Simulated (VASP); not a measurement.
Write the native input for VASP 6.6.1 that does the following.

```
Task                   : band structure
Functional             : BLYP
Potentials or basis    : VASP PAW PBE potentials, release 64 (Al, O)
Cutoff                 : 520 eV
k mesh                 : 5 × 5 × 5
Occupations            : fermi-dirac, width 0.05 eV
Spin                   : no spin polarisation
Further INCAR settings : ALGO = Normal; EDIFF = 1e-06
```

The system is Al2O3.

```
Al O
1.0
     2.39880    1.38495    4.46271
    -2.39880    1.38495    4.46271
     0.00000   -2.76990    4.46271
Al O
4 6
Direct
  0.69320 0.69320 0.69320
  0.30680 0.30680 0.30680
  0.50000 0.50000 0.50000
  0.00000 0.00000 0.00000
  0.10797 0.39604 0.72036
  0.27964 0.89203 0.60396
  0.60396 0.27964 0.89203
  0.39604 0.72036 0.10797
  0.72036 0.10797 0.39604
  0.89203 0.60396 0.27964
```

Measurements of this composition are mostly on another form, of space group No. 167.

One way to write it, as run:

POSCAR

```
Al2O3
1.0
    2.3988000139      1.3849478338      4.4627087000
   -2.3988000139      1.3849478338      4.4627087000
    0.0000000000     -2.7698956675      4.4627087000
Al O
4 6
Direct
    0.6931981500      0.6931981500      0.6931981500
    0.3068018500      0.3068018500      0.3068018500
    0.5000000000      0.5000000000      0.5000000000
    0.0000000000      0.0000000000      0.0000000000
    0.1079725200      0.3960377100      0.7203614700
    0.2796385300      0.8920274800      0.6039622900
    0.6039622900      0.2796385300      0.8920274800
    0.3960377100      0.7203614700      0.1079725200
    0.7203614700      0.1079725200      0.3960377100
    0.8920274800      0.6039622900      0.2796385300
```

INCAR.step1

```
  PREC = Accurate
  ENCUT = 520
  EDIFF = 1E-6
  ISMEAR = -1
  SIGMA = 0.05
  LREAL = False
  LASPH = True
  NELM = 100
  ALGO = Normal
  ISIF = 2
  LWAVE = False
  LCHARG = True
  GGA = B5
  ALDAX = 1.0
  AGGAX = 1.0
  AGGAC = 1.0
  ALDAC = 0.0
```

KPOINTS.step1

```
regular mesh
0
Gamma
  5 5 5
```

INCAR.step2

```
  PREC = Accurate
  ENCUT = 520
  EDIFF = 1E-6
  ISMEAR = 0
  SIGMA = 0.05
  LREAL = False
  LASPH = True
  NELM = 100
  ALGO = Normal
  ISIF = 2
  LWAVE = False
  LCHARG = False
  GGA = B5
  ALDAX = 1.0
  AGGAX = 1.0
  AGGAC = 1.0
  ALDAC = 0.0
  ICHARG = 11
```

KPOINTS.step2

```
path GLB1,BZGX,QFP1Z,LP
10
line-mode
reciprocal
 0.0000000000  0.0000000000  0.0000000000  G
 0.5000000000  0.0000000000  0.0000000000  L

 0.5000000000  0.0000000000  0.0000000000  L
 0.5000000000  0.2308730922 -0.2308730922  B1

 0.7691269078  0.5000000000  0.2308730922  B
 0.5000000000  0.5000000000  0.5000000000  Z

 0.5000000000  0.5000000000  0.5000000000  Z
 0.0000000000  0.0000000000  0.0000000000  G

 0.0000000000  0.0000000000  0.0000000000  G
 0.3654365461  0.0000000000 -0.3654365461  X

 0.6345634539  0.3654365461  0.0000000000  Q
 0.5000000000  0.5000000000  0.0000000000  F

 0.5000000000  0.5000000000  0.0000000000  F
 0.6345634539  0.6345634539  0.2308730922  P1

 0.6345634539  0.6345634539  0.2308730922  P1
 0.5000000000  0.5000000000  0.5000000000  Z

 0.5000000000  0.0000000000  0.0000000000  L
 0.7691269078  0.3654365461  0.3654365461  P
```

Potentials or basis: VASP PAW PBE potentials, release 64 (Al, O).

The run is started by

```bash
$ cat potpaw_PBE.64/Al/POTCAR potpaw_PBE.64/O/POTCAR > POTCAR
$ cp INCAR.step1 INCAR
$ cp KPOINTS.step1 KPOINTS
$ mpirun -np 1 vasp_std > vasp.out
$ cp INCAR.step2 INCAR
$ cp KPOINTS.step2 KPOINTS
$ mpirun -np 1 vasp_std > vasp.out
```

It gave:

* Band gap on the k mesh: 6.30 eV, indirect (least direct gap 6.32 eV)
* Band gap along the path: 6.30 eV, indirect (least direct gap 6.32 eV)

Caveat: the log is that of the step along the path at fixed density, whose energy, stress, charges and moments have no meaning.

Wall time 4.9 min on 1 thread of Intel(R) Xeon(R) Platinum 8375C CPU @ 2.90GHz (Ice Lake), on a shared host, peak memory 0.32 GiB.
